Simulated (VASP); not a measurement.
## HCl (strained measured structure), PBE single-point calculation: the unnamed code's output and VASP's

```cif
data_structure
_symmetry_space_group_name_H-M 'P 1'
_symmetry_Int_Tables_number 1
_cell_length_a 4.8200
_cell_length_b 3.7152
_cell_length_c 3.7150
_cell_angle_alpha 80.889
_cell_angle_beta 49.557
_cell_angle_gamma 49.554
_cell_volume 34.35
loop_
_atom_site_label
_atom_site_type_symbol
_atom_site_fract_x
_atom_site_fract_y
_atom_site_fract_z
_atom_site_occupancy
H1 H 0.00000 0.00000 0.00000 1
Cl1 Cl 0.50000 0.50000 0.50000 1
```

The unnamed code printed

```
SCF 1 converged in 6 iterations: F = -1095.646105 eV  dr2 = 6.48e-8
  greatest PAW one-centre occupation: 0.902 electrons in one spin orbital (limit 2), on the Cl atom at site 1 (counted from 0), in its partial waves of l = 0
NSCF: frozen V_eff on 9 k-points
SCF converged after 6 iterations
Free energy (F): -1095.646105 eV
Harris-Foulkes:  -1095.646105 eV  (|F-HF|=4.36e-8)
Internal energy: -1095.646105 eV  (E = F + TS)
E sigma→0 (E₀):  -1095.646105 eV
Fermi energy:    0.697039 eV
--- Per-component energies (eV) ---
  E_band       = -46.786528
  E_kinetic    = 174.835475
  E_local      = -316.432584  (includes V_loc(G=0)·N_el)
  E_nonlocal   = 30.117924
  E_hartree    = 97.757700
  E_xc         = -115.759575
  E_vxc        = -133.211612  (∫ρ·V_xc dr)
  E_paw        = -659.929317  (= ΣΔE_a)
  E_vpaw       = 2.389123  (= ΣTr[D̂ρ^β])
  E_aug_tail   = -0.000882  (compensation charges beyond the density's cutoff)
  E_ewald      = -306.234845
  E_smearing   = -0.000000  (= −TS)
  E_closure    = -0.000000  (closes the sum)
  Σ components = -1095.646105   (vs F -1095.646105, Δ=0.00e0)
--- Forces (eV/Å), atoms counted from 1 ---
  atom   1  H     -0.00000000     0.00000000     0.00000000
  atom   2  Cl     0.00000000     0.00000000     0.00000000
  max |Σ_I F_I| component: 1.75e-29 eV/Å
--- Stress (GPa, compression-positive) ---
       14.162973       0.000000      -0.000000
        0.000000       1.688662      -0.000000
       -0.000000      -0.000000       1.687867
  P = ⅓ Tr σ = 5.8465 GPa (58.465 kbar)
--- Band table (eV; the first three rows and the last of 171) ---
  k-point 0: bands = ["-15.8536", "-1.1809", "-1.1806", "-1.0300", "2.5768", "6.3344", "10.0260", "15.6857"]
  k-point 1: bands = ["-15.7095", "-2.4630", "-1.1960", "-1.1721", "4.1865", "6.7160", "10.2506", "14.0961"]
  k-point 2: bands = ["-15.2909", "-4.6638", "-1.2130", "-1.1416", "6.6315", "8.0099", "10.5791", "12.2251"]
  k-point 170: bands = ["-15.6188", "-3.1302", "-1.1553", "-0.9867", "2.3968", "9.4026", "10.9090", "13.1039"]
```

Datasets and cutoffs are each program's own. VASP's cell holds 8 valence electrons and the unnamed code's 8. The unnamed code's stress includes a Pulay correction; VASP's doesn't.

Q: What does VASP give for the same cell and level of theory?

A: gap between bands v and c 3.00 eV; least direct gap 3.44 eV; pressure 5.6 GPa.

From OUTCAR

```
k-points           NKPTS =    171   k-points in BZ     NKDIM =    171   number of bands    NBANDS=     11

   NELECT =       8.0000    total number of electrons

   dimension x,y,z NGX =    36 NGY =   28 NGZ =   28
   dimension x,y,z NGXF=    72 NGYF=   56 NGZF=   56

  energy-cutoff  :      520.00
  volume of cell :       34.35
      direct lattice vectors                 reciprocal lattice vectors
     0.000000000  3.408189836  3.408341098    -0.338208769  0.146705443  0.146698932
     1.478376809  0.000000000  3.408341098     0.338208769 -0.146705443  0.146698932
     1.478376809  3.408189836  0.000000000     0.338208769  0.146705443 -0.146698932

 k-points in reciprocal lattice and weights: KPOINTS created by Atomic Simulation Env
   0.00000000  0.00000000  0.00000000       0.001
   0.10000000  0.00000000  0.00000000       0.008
   0.20000000  0.00000000  0.00000000       0.008
   0.30000000  0.00000000  0.00000000       0.008
   0.40000000  0.00000000  0.00000000       0.008
   0.50000000  0.00000000  0.00000000       0.004
   0.10000000  0.10000000  0.00000000       0.002
   0.20000000  0.10000000  0.00000000       0.008
   ...

 E-fermi :  -1.3045

 k-point     1 :       0.0000    0.0000    0.0000
  band No.  band energies     occupation
      1     -16.7971      2.00000
      2      -2.1341      2.00000
      3      -2.1338      2.00000
      4      -1.9576      2.00000
      5       1.6862      0.00000
      6       5.3925      0.00000
      7       9.1936      0.00000
      8      15.2691      0.00000
      9      15.2693      0.00000
     10      15.7332      0.00000
     11      16.7771      0.00000

 k-point     2 :       0.1000    0.0000    0.0000
  band No.  band energies     occupation
      1     -16.6530      2.00000
      2      -3.3902      2.00000
      3      -2.1491      2.00000
      4      -2.1252      2.00000
      5       3.3064      0.00000
      6       5.7724      0.00000
      7       9.4217      0.00000
      8      13.4343      0.00000
      9      13.5301      0.00000
     10      15.4179      0.00000
     11      18.4747      0.00000

 k-point     3 :       0.2000    0.0000    0.0000
  band No.  band energies     occupation
      1     -16.2340      2.00000
      2      -5.5914      2.00000
      3      -2.1660      2.00000
      4      -2.0947      2.00000
      5       5.7597      0.00000
      6       7.0883      0.00000
      7       9.7565      0.00000
      8      11.4713      0.00000
      9      12.0056      0.00000
     10      14.7456      0.00000
     11      18.1790      0.00000

 k-point     4 :       0.3000    0.0000    0.0000
  band No.  band energies     occupation
      1     -15.5941      2.00000
      2      -7.6045      2.00000
      3      -2.1438      2.00000
      4      -2.0408      2.00000
      5       6.9904      0.00000
      6       9.0301      0.00000
      7       9.8076      0.00000
      8      10.5870      0.00000
      9      12.5241      0.00000
     10      14.0493      0.00000
     11      16.8134      0.00000

 k-point     5 :       0.4000    0.0000    0.0000
  band No.  band energies     occupation
      1     -14.8908      2.00000
      2      -9.1508      2.00000
      3      -2.0914      2.00000
      4      -1.9828      2.00000
      5       6.9705      0.00000
      6       8.1491      0.00000
      7      11.2785      0.00000
      8      12.9554      0.00000
      9      13.5652      0.00000
     10      14.1901      0.00000
     11      15.9883      0.00000

 k-point     6 :       0.5000    0.0000    0.0000
  band No.  band energies     occupation
      1     -14.5326      2.00000
      2      -9.7921      2.00000
      3      -2.0629      2.00000
      4      -1.9569      2.00000
      5       6.7797      0.00000
      6       7.8205      0.00000
      7      12.1443      0.00000
      8      13.3189      0.00000
      9      15.2787      0.00000
     10      15.3157      0.00000
     11      15.6256      0.00000

 k-point     7 :       0.1000    0.1000    0.0000
  band No.  band energies     occupation
      1     -16.7757      2.00000
      2      -2.3696      2.00000
      3      -2.1159      2.00000
      4      -1.9698      2.00000
      5       1.6701      0.00000
      6       5.6886      0.00000
      7       9.3634      0.00000
      8      14.9618      0.00000
      9      15.1990      0.00000
     10      15.4365      0.00000
     11      16.7508      0.00000

 k-point     8 :       0.2000    0.1000    0.0000
  band No.  band energies     occupation
      1     -16.6124      2.00000
      2      -3.4208      2.00000
      3      -2.5465      2.00000
      4      -2.1006      2.00000
      5       3.2992      0.00000
      6       6.2740      0.00000
      7       9.6845      0.00000
      8      13.2177      0.00000
      9      14.0050      0.00000
     10      14.7196      0.00000
     11      17.8658      0.00000

 ...

  Total        2.8970180      0.3382193      0.3380404     -0.0000000      0.0000000      0.0000000
  in kB      135.1387241     15.7770944     15.7687470     -0.0000000      0.0000000      0.0000000
  external PRESSURE =      55.5615218 kB  Pullay stress =       0.0000000 kB

 POSITION                                       TOTAL-FORCE (eV/Angst)
 -----------------------------------------------------------------------------------
      0.00000      0.00000      0.00000         0.000000      0.000000      0.000000
      1.47838      3.40819      3.40834        -0.000000     -0.000000     -0.000000
 -----------------------------------------------------------------------------------
    total drift:                                0.000000      0.000000      0.000000

  FREE ENERGIE OF THE ION-ELECTRON SYSTEM (eV)
  ---------------------------------------------------
  free  energy   TOTEN  =        -5.5068409102 eV

  energy  without entropy=       -5.5068409102  energy(sigma->0) =       -5.50684091
```

Cost: the PBE single point behind this (2 atoms in its input) took 51 s of wall time on one MPI rank of Intel Xeon Platinum 8488C. Command: `mpirun -np 1 vasp_std`. The host was shared, so the time is rough.
